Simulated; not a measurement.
Wanted: the native input for a run.

```
Task                : band structure
Functional          : PBEsol
Potentials or basis : all-electron LAPW, scalar-relativistic
Cutoff              : 233 eV (chosen from the basis error)
Basis error allowed : 0.002 eV/atom
k mesh              : 8 × 8 × 8
Occupations         : fermi-dirac, width 0.05 eV
Spin                : no spin polarisation
```

Al2Pd:

```
CELL_PARAMETERS angstrom
0.00000 2.94954 2.94954
2.94954 0.00000 2.94954
2.94954 2.94954 0.00000
ATOMIC_POSITIONS crystal
Pd 0.00000 0.00000 0.00000
Al 0.75000 0.75000 0.75000
Al 0.25000 0.25000 0.25000
```

The cell comes from a database or a generator and needn't be the stable form of this composition.

One way to write it, as run:

input.yaml

```yaml
crystal:
  lattice:
    - [0.0, 2.9495355677, 2.9495355677]
    - [2.9495355677, 0.0, 2.9495355677]
    - [2.9495355677, 2.9495355677, 0.0]
  atoms:
    - { symbol: Pd, position: [0.0, 0.0, 0.0] }
    - { symbol: Al, position: [0.75, 0.75, 0.75] }
    - { symbol: Al, position: [0.25, 0.25, 0.25] }
kpoints:
  mp_grid: { grid: [8, 8, 8] }
  band_path:
    path:
      - [0.0, 0.0, 0.0]
      - [0.5, 0.0, 0.5]
      - [0.5, 0.25, 0.75]
      - [0.375, 0.375, 0.75]
      - [0.0, 0.0, 0.0]
      - [0.5, 0.5, 0.5]
      - [0.625, 0.25, 0.625]
      - [0.5, 0.25, 0.75]
    npoints: 10
scf:
  occupations: { method: fermi_dirac, width: 0.05 }
hamiltonian:
  xc: pbesol
  pseudopotentials: { kind: all_electron, lapw: { basis_error: 0.002 } }
output:
  forces: true
  stress: true
  eigenvalues: true
```

Potentials or basis: all-electron LAPW, scalar-relativistic.

The run is started by

```sh
$ dft run input.yaml --threads 2 --pin off --max-ram 8192MiB --backend cpu --events-out ev --progress --plain --runs-dir out
```

Results of the run:

```json
{"Pressure": "-0.7 GPa", "Band gap along the path": "none (metal or under the smearing width)"}
```

Run time: 7.5 s on 2 threads of Arm Neoverse V2 (shared host), peak memory 0.3 GiB.
